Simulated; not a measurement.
Theory: DFT PBEsol, scalar-relativistic, plane waves, PAW. All cells share a 420 eV cutoff and Γ-centred k meshes spaced at most 0.3 Å⁻¹ (0.19 for metals, 2π included).

These are static lattice energies at zero pressure. Larger cells and other orderings weren't all tried, so the list isn't exhaustive. The k mesh leaves about 4 meV/atom of noise in metals. No run is spin-polarised.

(1) Order these relaxed structures of NbSiAs by energy, lowest first, with the energy over the lowest of them.
A.

Space group P4/nmm:1 (No. 129). a = 3.476 Å, b = 3.476 Å, c = 7.872 Å, α = 90.00°, β = 90.00°, γ = 90.00°
| atom | site | symmetry | x | y | z |
| --- | --- | --- | --- | --- | --- |
| Nb | 2c | 4mm | 0.5000 | 0.0000 | 0.2546 |
| Si | 2a | -4m2 | 0.0000 | 0.0000 | 0.0000 |
| As | 2c | 4mm | 0.5000 | 0.0000 | 0.6109 |

B.

Space group P6_3/mmc (No. 194). a = 4.537 Å, b = 4.537 Å, c = 5.325 Å, α = 90.00°, β = 90.00°, γ = 120.00°
```csv
atom,site,symmetry,x,y,z
Nb,2a,-3m.,0.0000,0.0000,0.0000
Si,2d,-6m2,0.3333,0.6667,0.7500
As,2c,-6m2,0.3333,0.6667,0.2500
```

Results:

(1) A (0 meV/atom), B (710 meV/atom).

Time and hardware: 6 of the runs behind this (PBEsol cell relaxation) took 5 s to 2.2 min of wall time each (median 77 s), on one thread of various Arm Neoverse and Intel Xeon processors (where recorded). Some hosts were shared with other jobs. The program was a development build.
